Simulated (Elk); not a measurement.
Where the states of YbP lie

```yaml
crystal:
  lattice:
    - [0.00000, 2.90012, 2.90012]
    - [2.90012, 0.00000, 2.90012]
    - [2.90012, 2.90012, 0.00000]
  atoms:
    - { symbol: Yb, position: [0.50000, 0.50000, 0.50000] }
    - { symbol: P, position: [0.00000, 0.00000, 0.00000] }
```

Structure from Materials Project entry mp-2390 (possibly hypothetical), not relaxed further.

Where the f shell is localised, expect the real compound to differ from this run without U.

No spin–orbit coupling, which matters for the heavy atoms here.

The calculation used DFT, PBE, all-electron APW+lo, Dirac cores, scalar-relativistic bands in Elk 11.2.3 with local patches.

Settings: a Γ-centred 9×9×9 k mesh, Fermi–Dirac smearing of 0.0544 eV, R·Kmax = 8 on the mean sphere radius, lmax = 10, no spin polarisation; local orbitals for empty d or f shells were added to the species files; no run of a second program bears this one out, and levels, gaps and moments can depend on Elk's basis and start.

(1) Which of the resolved shells contributes most within 0.3 eV of the Fermi level?

(2) Where is the centre of the filled Yb f states between -15 eV and the top of the filled states?

(3) Tabulate the density of states.

Results:

(1) Yb f, with 88 % of all states there; P p follows with 5 %.

(2) -0.37 eV from the Fermi level.

(3) States per eV and cell, averaged over 0.6 eV, from -3.8 to 3.5 eV, with energies (bin centres) from the Fermi level; empty bins are left out. The partial columns, the largest 4 alone, are parts inside the muffin-tin spheres by angular momentum, or the part between the spheres (interstitial), summed over atoms of an element.
```
E (eV)  total   Yb f  interstitial   P p  Yb d
  -3.6   0.09   0.00          0.05  0.03  0.00
  -3.0   0.86   0.01          0.45  0.25  0.04
  -2.4   1.68   0.03          0.86  0.51  0.08
  -1.9   0.96   0.05          0.47  0.31  0.05
  -1.3   3.45   0.56          1.33  1.13  0.29
  -0.7   9.96   7.68          1.02  0.93  0.26
  -0.1  16.60  15.31          0.60  0.45  0.16
   0.5   0.91   0.40          0.21  0.22  0.05
   1.0   0.09   0.02          0.03  0.03  0.01
   1.6   0.15   0.00          0.08  0.01  0.05
   2.2   0.38   0.01          0.19  0.03  0.12
   2.8   0.68   0.02          0.33  0.04  0.24
   3.3   1.10   0.03          0.52  0.07  0.39
```

Time and hardware: the Elk run behind this (2 atoms in its input) took 1.8 min of wall time on one thread of Arm Neoverse N1. The command was `OMP_NUM_THREADS=1 elk`. The host was shared with other jobs, which can slow a run.
